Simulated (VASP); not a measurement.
Set up this calculation in VASP 6.6.1, as the native input.

```
Task                   : single point
Functional             : LDA
Potentials or basis    : VASP PAW LDA potentials, release 64 (Cs_sv, I)
Cutoff                 : 520 eV
k mesh                 : 4 × 4 × 4
Occupations            : gaussian, width 0.1 eV
Spin                   : no spin polarisation
Dipole correction      : no
Further INCAR settings : ALGO = Fast; EDIFF = 1e-07; NBANDS = 15
```

The structure of CsI lies in POSCAR:

```
CsI
1.0
    0.0000000000      3.9050812520      3.9050812520
    3.9050812520      0.0000000000      3.9050812520
    3.9050812520      3.9050812520      0.0000000000
Cs I
1 1
Direct
    0.0000000000      0.0000000000      0.0000000000
    0.5000000000      0.5000000000      0.5000000000
```

The cell comes from a database or a generator and needn't be the stable form of this composition.

The input as run:

INCAR

```
  PREC = Accurate
  ENCUT = 520
  EDIFF = 1E-7
  ISMEAR = 0
  SIGMA = 0.1
  LREAL = False
  LASPH = True
  NELM = 100
  ALGO = Fast
  ISIF = 2
  LWAVE = False
  LCHARG = False
  GGA = CA
  NBANDS = 15
```

KPOINTS

```
regular mesh
0
Gamma
  4 4 4
```

Potentials or basis: VASP PAW LDA potentials, release 64 (Cs_sv, I).

Command:

```console
$ cat potpaw_LDA.64/Cs_sv/POTCAR potpaw_LDA.64/I/POTCAR > POTCAR
$ mpirun -np 1 vasp_std > vasp.out
```

It gave:

```json
{
 "Pressure": "-1.2 GPa",
 "Band gap on the k mesh": "3.54 eV, direct"
}
```

Caveat: spin-orbit coupling is left out, which moves the levels of the heavy elements.

Wall time 10 s on 1 thread of Intel(R) Xeon(R) 6975P-C (Granite Rapids) (shared host), peak memory 0.2 GiB.
